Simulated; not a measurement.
## MnPt3 under changes of volume

One of the cells (14.830 Å³/atom); the others are scaled copies at fixed shape and fractional positions:

```
Pt Mn
1.0
     3.90000    0.00000    0.00000
     0.00000    3.90000    0.00000
     0.00000    0.00000    3.90000
Pt Mn
3 1
Direct
  0.50000 0.50000 0.00000
  0.50000 0.00000 0.50000
  0.00000 0.50000 0.50000
  0.00000 0.00000 0.00000
```

| Property | Result |
| --- | --- |
| Program | unnamed code |
| Functional | PBE |
| Potentials or basis | built-in PAW |
| Cutoff | 420 eV (not typed: the program's choice for these potentials) |
| k mesh | 7 × 7 × 7 |
| Occupations | fermi-dirac, width 0.05 eV |
| Spin | collinear spin, ferromagnetic start |
| Starting moments | [0.0, 0.0, 0.0, 4.0] μB |

| volume (Å³/atom) | energy over the lowest point (meV/atom) | pressure (GPa) | moment (μB per cell) |
| --- | --- | --- | --- |
| 13.940 | 76.98 | 22.4 | 4.20 |
| 14.237 | ? | ? | ? |
| 14.533 | 17.91 | 9.9 | 4.22 |
| 14.830 | 4.42 | 4.8 | 4.23 |
| 15.126 | 0.00 | 0.2 | 4.24 |
| 15.423 | 3.59 | -3.9 | 4.24 |
| 15.720 | 14.26 | -7.5 | 4.24 |

**Question.** What does the run at 14.237 Å³/atom give?

**Answer.** Energy over the lowest point 41.65 meV/atom; pressure 15.8 GPa; moment 4.21 μB per cell.

Worked out: A Birch-Murnaghan fit of order 3 (a polynomial in V^(-2/3)) to the other rows has its minimum at 15.14 Å³/atom with B0 = V·E''(V) = 219 GPa and B' = 5.3. It gives 41.59 meV/atom at 14.237 Å³/atom, against the run's 41.65, and -dE/dV = 15.8 GPa, against 15.8. A straight line through the other rows of the moment, of slope 0.0236 μB per Å³/atom, gives 4.21 μB, against the run's 4.21.

Energies are extrapolated to zero smearing.

Time and hardware: 7 timed runs behind this (PBE single point; inputs of 4 atoms) needed 4.6 to 5 s of wall time each (median 4.9 s), on one thread of Intel Xeon at 2.3 GHz. Launch command: `dft run input.yaml --threads 1 --pin off --max-ram 3584MiB --backend cpu --events-out ev --progress --plain --runs-dir out`. The hosts were shared with other jobs. The program was a development build.
